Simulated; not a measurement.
# AgPt3: further runs on the relaxed cell

The task here is to estimate one member of a computed series from the others.

Method: DFT PBEsol, scalar-relativistic, plane waves, PAW.

2 further runs of the same task are left out: 2 set aside as unsound or not needed.

## The system as given

The structure is cubic, space group Pm-3m (No. 221). Conventional cell: a = 3.940 Å, b = 3.940 Å, c = 3.940 Å, α = 90.00°, β = 90.00°, γ = 90.00°. Ag (site symmetry m-3m) is surrounded by 12 Pt at 2.79 Å. Pt (site symmetry 4/mmm) has 4 Ag at 2.79 Å and 8 Pt at 2.79 Å in its first shell of neighbours.

As a file:

```cif
data_structure
_symmetry_space_group_name_H-M 'Pm-3m'
_symmetry_Int_Tables_number 221
_cell_length_a 3.9402
_cell_length_b 3.9402
_cell_length_c 3.9402
_cell_angle_alpha 90.000
_cell_angle_beta 90.000
_cell_angle_gamma 90.000
_cell_volume 61.17
loop_
_atom_site_label
_atom_site_type_symbol
_atom_site_symmetry_multiplicity
_atom_site_Wyckoff_symbol
_atom_site_fract_x
_atom_site_fract_y
_atom_site_fract_z
_atom_site_occupancy
Ag1 Ag 1 a 0.00000 0.00000 0.00000 1
Pt1 Pt 3 c 0.00000 0.50000 0.50000 1
```

This cell was relaxed beforehand with the same method: volume 15.29 Å³/atom, gap on the mesh none (metal).

Set-up of the first run:

input.yaml reads:

```yaml
crystal:
  lattice:
    - [3.9401816596, 0.0, 0.0]
    - [0.0, 3.9401816596, 0.0]
    - [0.0, 0.0, 3.9401816596]
  atoms:
    - { symbol: Ag, position: [0.0, 0.0, 0.0] }
    - { symbol: Pt, position: [0.0, 0.5, 0.5] }
    - { symbol: Pt, position: [0.5, 0.0, 0.5] }
    - { symbol: Pt, position: [0.5, 0.5, 0.0] }
basis:
  ecutwfc: 420
kpoints:
  mp_grid: { grid: [10, 10, 10] }
  band_path:
    path:
      - [[0.0, 0.0, 0.0], [0.0, 0.5, 0.0], [0.5, 0.5, 0.0], [0.0, 0.0, 0.0], [0.5, 0.5, 0.5], [0.0, 0.5, 0.0]]
      - [[0.5, 0.5, 0.5], [0.5, 0.5, 0.0]]
    npoints: 14
hamiltonian:
  xc: pbesol
scf:
  occupations: { method: gaussian, width: 0.1 }
  n_extra_bands: 10
output:
  forces: true
  stress: true
  eigenvalues: true
  populations: true
  dos: { projected: true, de: 0.02, nscf_kmesh: { grid: [15, 15, 15] } }
  bader: true
```

Started as:

```
> dft run input.yaml --threads 1 --pin off --max-ram 2560MiB --backend cpu --events-out ev --progress --plain --runs-dir out
```

Among the steps run: Static run: bands, density of states and charges; Point at V/V0 = 0.97; Volume × 1.03; Volume × 0.94; Point at V/V0 = 1.06.

One of the session's tables, all rows but one given; the rest of the session is left out.

It belongs to the step «Equation of state». 

```
volume (Å³/atom)  energy above the lowest point (meV/atom)  pressure (GPa)
          14.375                                      46.9           17.56
          14.834                                      10.9            7.93
          15.293                                       0.0            0.00
          15.752                                         ?               ?
          16.210                                      36.4          -11.88
```

**Question.** Estimate the row for volume (Å³/atom) = 15.752.

Worked estimate for «energy above the lowest point (meV/atom)». A straight line through the neighbours (15.293, 0.0) and (16.210, 36.4) gives 0.0 + (36.4 − 0.0) × (15.752 − 15.293) / (16.210 − 15.293) = 18.2; a parabola fitted to 3 rows on both sides gives 8.5.

**Answer.** energy above the lowest point (meV/atom): 9.7; pressure (GPa): -6.53. In «energy above the lowest point (meV/atom)» the line misses by +8.5 and the parabola by -1.2.

Wall time of the runs with 4 atoms in the input, where recorded: PBEsol single point (5 runs), 6.8 to 46 s each on one thread of Arm Neoverse V1; PBEsol cell relaxation, 29 s on one thread of Arm Neoverse V2. This isn't a like-for-like benchmark. The hosts were shared with other jobs. The program was a development build.
